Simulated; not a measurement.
**SnAu: settings compared**

Input:

```yaml
crystal:
  lattice:
    - [4.36709189, 0.0, 0.0]
    - [-2.18354594, 3.78200888, 0.0]
    - [0.0, 0.0, 5.57983553]
  atoms:
    - { symbol: Au, position: [0.0, 0.0, 0.0] }
    - { symbol: Au, position: [0.0, 0.0, 0.5] }
    - { symbol: Sn, position: [0.33333, 0.66667, 0.25] }
    - { symbol: Sn, position: [0.66666, 0.33333, 0.75] }
  symmetry: { tolerance: 0.0003 }
kpoints:
  mp_grid: { grid: [5, 5, 3], shift: [0, 0, 0] }
magnetization:
  spin_polarized: false
scf:
  occupations: { method: fermi_dirac }
hamiltonian:
  pseudopotentials: { kind: paw }
  xc: r2scan
basis:
  ecutwfc: 500
output:
  forces: true
  stress: true
  eigenvalues: true
```

Run with:

```bash
dft run input.yaml --threads 1 --pin off --max-ram 2560MiB --backend cpu --events-out ev --progress --plain --runs-dir out
```

Origin of the cell: a database entry, scaled a little.

The smearing width isn't typed, so it takes its default of 0.1 eV.

Output of this run (shortened):

```
Warning: the atoms were moved onto the symmetric positions of the space group found under crystal.symmetry.tolerance 3.0e-4 (fractional; no operation is sought that the atoms, as they stand i […]
Pseudopotentials: kind: paw
Pseudopotential: Au, paw, valence charge 19, recommended cutoff 500 eV (meta_gga), Au.paw
Pseudopotential: Sn, paw, valence charge 14, recommended cutoff 500 eV (meta_gga), Sn.paw
Functional definition: r2SCAN
  exchange = r2scan_x(k0 = k0, k1 = k1, a1 = a1)
  correlation = r2scan_c
Crystal: 4 atoms, lattice volume = 92.159 Å³
Basis set: ecut = 500 eV, 2331 PW (Γ), exchange–correlation on 128×128×180 points (64 copies of the dense FFT grid, shifted against one another)
Bands: 40, of which v1, the nominal top of the filled ones, is band 33 counted from 1 (32 counted from 0)
Symmetry: 24 space group operations
[… 8 lines left out …]
Initial density: superposition of atomic densities (neutral atoms: chi_scale 0, normalization atom), corrected by the library's trained network
Functional: x = r2scan, c = r2scan; τ floored in thin density (d = 2e-4 eV/Å³)
SCF iter   1: F=—  HF=-38404.806217 eV  Δρ=8.34e-3  dr2=8.30e-2  dr2_τ=2.12e-2  defer=1
SCF iter   2: F=—  HF=-38404.828807 eV  Δρ=8.10e-3  dr2=6.09e-2  dr2_τ=1.11e-2  defer=10
SCF iter   3: F=—  HF=-38404.813186 eV  Δρ=6.61e-4  dr2=5.27e-4  dr2_τ=3.73e-5  defer=10
SCF iter   4: F=—  HF=-38404.813330 eV  Δρ=1.03e-4  dr2=5.01e-6  dr2_τ=8.34e-7  defer=10
SCF iter   5: F=—  HF=-38404.813332 eV  Δρ=3.23e-5  dr2=1.00e-6  dr2_τ=3.21e-8  defer=10
SCF iter   6: F=-38404.813332 eV  HF=-38404.813331 eV  Δρ=8.02e-6  dr2=3.82e-8  dr2_τ=5.66e-9
SCF 1 converged in 6 iterations: F = -38404.813332 eV  dr2 = 3.82e-8
SCF converged after 6 iterations
Free energy (F): -38404.813332 eV
Harris-Foulkes:  -38404.813331 eV  (|F-HF|=6.14e-8)
Internal energy: -38404.766911 eV  (E = F + TS)
E sigma→0 (E₀):  -38404.790121 eV
Entropy (-TS):   -0.046420 eV (-11.605 meV/atom)
Fermi energy:    13.751931 eV
--- Per-component energies (eV) ---
  E_band       = -828.983451
  E_kinetic    = 1582.213411
  E_local      = -6404.302153  (includes V_loc(G=0)·N_el)
  E_nonlocal   = 81.909606
  E_hartree    = 3078.750740
  E_xc         = -1186.372436
  E_vxc        = -825.228950  (∫ρ·V_xc dr)
  E_paw        = -27779.892771  (= ΣΔE_a)
  E_vpaw       = -1477.230985  (= ΣTr[D̂ρ^β])
  E_aug_tail   = 0.001532  (compensation charges beyond the density's cutoff)
  E_vtau       = 56.154664  (kinetic-family band-sum trace: ∫τ·v_τ [+ j·A + Jᵃ·Aᵃ] dr)
  E_ewald      = -7778.192832
  E_core_change = 1.117992  (= ΣΔE_core)
  E_smearing   = -0.046420  (= −TS)
  Σ components = -38404.813332   (vs F -38404.813332, Δ=0.00e0)
--- Forces (eV/Å), atoms counted from 1 ---
  atom   1  Au    -0.000000    -0.000000    -0.000000
  atom   2  Au     0.000000     0.000000     0.000000
  atom   3  Sn     0.000000     0.000000     0.000000
  atom   4  Sn    -0.000000    -0.000000     0.000000
  max |Σ_I F_I| component: 9.25e-18 eV/Å
--- Stress (GPa, compression-positive) ---
        0.151844      -0.000000       0.000000
        0.000000       0.151844       0.000000
        0.000000       0.000000      -0.191333
  P = ⅓ Tr σ = 0.0375 GPa (0.375 kbar)
```

The same input was run again with these changes:

1. `magnetization` { spin_polarized: false } → { spin_polarized: true } (starts: small); typed moments: Au1 0.2, Au2 0.2, Sn3 0.2, Sn4 0.2
2. `scf.algorithm` default → density_mixing
3. `scf.occupations.width` default → 0.05; `kpoints.mp_grid.shift` [0, 0, 0] → [0.5, 0.5, 0.5]; `scf.eigensolver.kind` default → davidson; `basis.precision` default → f64
4. `magnetization` { spin_polarized: false } → default; `crystal.atoms[0].spin` default → 2.0; `scf.max_iter` default → 80; typed moments: Au1 2

| run | end | SCF iterations | P (GPa) | max force component (eV/Å) | moment (μB) | ΔE(σ→0) (meV/atom) |
| --- | --- | --- | --- | --- | --- | --- |
| base | converged | 6 | 0.04 | 0.000 | – | 0 |
| 1 | converged | 16 | 0.04 | 0.000 | 0.00 | 0.00 |
| 2 | converged | 6 | 0.04 | 0.000 | – | 0.00 |
| 3 | converged | 7 | -0.23 | 0.081 | – | 15.01 |
| 4 | input refused | 0 | – | – | – | – |

Energies are compared only where functional, datasets, charge and starting cell are the same.

Caveats of the base run: no spin-orbit coupling, though heavy elements are present; the k mesh is coarse if the cell is a metal.

Run 1: a starting moment was lost.
Run 3: the k mesh keeps only part of the crystal's symmetry.

The base run ran for 5.5 s on 1 thread of Arm Neoverse V2, on a shared host, peak memory 0.54 GiB, from the program's own first density.
